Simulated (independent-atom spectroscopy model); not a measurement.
Simulated survey. Each area is atoms × Dirac-Hartree-Slater cross section × dipole angular factor (unpolarised light) × TPP-2M mean free path, with flat transmission and tabulated elemental binding energies, so there are no chemical shifts. The TPP-2M gap parameter is set to 0, which shortens the paths if the solid is an insulator. Listed are full shells bound by more than 14 eV, with kinetic energy above 150 eV and area above 1 % of the strongest (a doublet is listed only if both partners pass the cuts on binding and kinetic energy, and then whole if its stronger partner passes 1 %); Auger lines and the 2s levels of N, O and F are left out, and shallow levels are bands in real solids. Conditions: photon energy 1486.7 eV, 54.7° between source and analyser; density 3.793 g/cm³.

Q: Every element of the compound shows at least one peak. Which elements are present, and in what ratio?

```tsv
binding energy (eV)	relative intensity
20.1	9.7
21.6	5.1
38.9	5.5
41.7	68.4
49.3	12.5
88.6	21.3
134.2	53.4
136.0	36.7
141.2	96.2
146.2	49.9
204.7	46.1
270.0	72.7
280.3	37.2
358.7	29.6
1303.0	100.0
```

In this model the signal per atom, relative to the largest, is 1.00 for the peak at 270.0, 0.662 for the peak at 141.2, 0.688 for the peak at 1303.0.

A: SrMg₂As₂. Assignments: 20.1 Sr 4p3/2, 21.6 Sr 4p1/2, 38.9 Sr 4s, 41.7 As 3d, 49.3 Mg 2p, 88.6 Mg 2s, 134.2 Sr 3d5/2, 136.0 Sr 3d3/2, 141.2 As 3p3/2, 146.2 As 3p1/2, 204.7 As 3s, 270.0 Sr 3p3/2, 280.3 Sr 3p1/2, 358.7 Sr 3s, 1303.0 Mg 1s. Intensity over signal per atom gives Sr 72.7/1.00 ≈ 73, As 96.2/0.662 ≈ 150, Mg 100.0/0.688 ≈ 150, in the ratio 1 : 2 : 2.
